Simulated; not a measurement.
# CaPt3O4, one structure, two calculations

Cell: a computed structure from the Materials Project (it need not be an observed phase), atoms as given.

Space group Pm-3n (No. 223); a = 5.8752 Å.

```
site  Wyckoff  site symmetry       x       y       z
  Ca       2a           m-3.  0.0000  0.0000  0.0000
  Pt       6c          -4m.2  0.0000  0.5000  0.2500
   O       8e            .32  0.2500  0.2500  0.2500
```

One atom of each set is listed.

First run. All values are calculated (DFT, PBE, plane waves and PAW, scalar-relativistic, 420 eV cutoff, Γ-centred 4×4×4 k-points, Fermi–Dirac smearing 0.02 eV), not measured.

```csv
site,V_zz (10²¹ V/m²),η
Pt,-13.46,0.00
O,-13.79,0.00
```

Second run. The same atoms and settings, except that spin–orbit coupling is included (fully relativistic PAW files), the mesh is 6×6×6 and the Fermi–Dirac smearing is 0.05 eV.

(1) Given the first result, estimate the second.

## Answers

(1) 

| site | V_zz | η | change of V_zz |
| --- | --- | --- | --- |
| Pt | -15.03 | 0.00 | -1.57 |
| O | -13.47 | 0.00 | +0.32 |

The largest change of V_zz is on Pt, from -13.46 to -15.03. In per cent, |V_zz| changes by +12 on Pt, -2 on O (all sites that start above 2). Sites without a gradient aren't listed.

Semilocal functionals make gaps too small and can close them, so the real compound need not be a metal.

Of two timed runs behind this (inputs of 16 atoms), the shorter took 24 s of wall time and the longer 7.4 min, on one thread of Arm Neoverse V1. Launch command: `dft run input.yaml --threads 1 --pin off --max-ram 2560MiB --backend cpu --events-out ev --progress --plain --runs-dir out`. The hosts were shared, and the program was a development build.
